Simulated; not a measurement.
**SiO2: single point with PBE**

The system is SiO2.

```
Si O
1.0
     3.97557    2.29530    2.61654
    -3.97557    2.29530    2.61654
     0.00000   -4.59060    2.61654
Si O
3 6
Direct
  0.28433 0.50000 0.71567
  0.50000 0.71567 0.28433
  0.71567 0.28433 0.50000
  0.33352 0.66648 0.00000
  0.66648 0.00000 0.33352
  0.00000 0.33352 0.66648
  0.69051 0.50000 0.30949
  0.50000 0.30949 0.69051
  0.30949 0.69051 0.50000
```

The cell comes from a database or a generator and needn't be the stable form of this composition.

```json
{
  "Program": "unnamed code",
  "Task": "single point",
  "Functional": "PBE",
  "Potentials or basis": "all-electron LAPW, scalar-relativistic",
  "Cutoff": "513 eV (chosen from the basis error)",
  "Basis error allowed": "0.002 eV/atom",
  "k mesh": "3 × 3 × 3",
  "Occupations": "fermi-dirac, width 0.03 eV",
  "Spin": "no spin polarisation"
}
```

- Pressure: 4.1 GPa
- Largest force: 0.419 eV/Å
- Band gap on the k mesh: 5.73 eV, direct

Forces in eV/Å, atoms in the order of the input:
```
Si   0.083  0.144  0.000
Si   0.083 -0.144  0.000
Si  -0.167  0.000  0.000
O   -0.310  0.000  0.000
O    0.155  0.269  0.000
O    0.155 -0.269  0.000
O    0.210  0.363  0.000
O    0.210 -0.363  0.000
O   -0.419  0.000  0.000
```

Stress tensor (GPa, compression positive):
```
3.98 0.00 0.00
0.00 3.98 0.00
0.00 0.00 4.21
```

Levels at points of the mesh, in eV from the valence-band top:
| k point | band 39 | band 40 | band 41 | band 42 | band 43 | band 44 | band 45 | band 46 |
| --- | --- | --- | --- | --- | --- | --- | --- | --- |
| (0.00, 0.00, 0.00) | -0.80 | -0.34 | -0.34 | 0.00 | 5.73 | 9.34 | 9.37 | 9.52 |

It took 41 s on 8 threads of AMD EPYC (Zen 3) (shared host), peak memory 0.97 GiB.

As with any semilocal functional, this PBE gap is likely too small.
